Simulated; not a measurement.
Crystal: NaTiO2.

```xyz
4
Lattice="1.5066 0.8698 5.3990 -1.5066 0.8698 5.3990 0.0000 -1.7397 5.3990" Properties=species:S:1:pos:R:3 pbc="T T T"
Ti    0.0000    0.0000    8.0986
Na    0.0000    0.0000    0.0000
O     0.0000    0.0000    3.8257
O     0.0000    0.0000   12.3714
```

The cell comes from a database or a generator and needn't be the stable form of this composition.

Base run:

```yaml
Program: an electronic-structure code
Functional: PBEsol
Potentials_or_basis: all-electron LAPW, scalar-relativistic
Cutoff: 339 eV (chosen from the basis error)
Basis_error_allowed: 0.002 eV/atom
k_mesh: 10 × 10 × 10
Occupations: fermi-dirac, width 0.05 eV
Spin: no spin polarisation
```

Its results: pressure -3.9 GPa; largest force 0.034 eV/Å.

Question: After a change of settings the same cell gave: pressure -2.4 GPa; largest force 0.051 eV/Å. Which change was it?
A. functional from PBEsol to LDA
B. hubbard terms from none to Ti d U = 8 eV
C. functional from PBEsol to r2SCAN

Answer: C.

Caveats: an odd number of electrons without spin polarisation forces a metal; a magnetic or distorted state may lie lower; the density of states is complete only up to the lowest level of the last band computed (some runs).

Run times: 7 timed runs behind this (inputs of 4 atoms) took 24 to 37 s of wall time each (median 31 s), on 2 threads of Arm Neoverse V2. Of these: LDA band structure, 24 s; r2SCAN band structure, 26 s. This isn't a like-for-like benchmark. The hosts were shared, so the times are rough. The program was a development build.
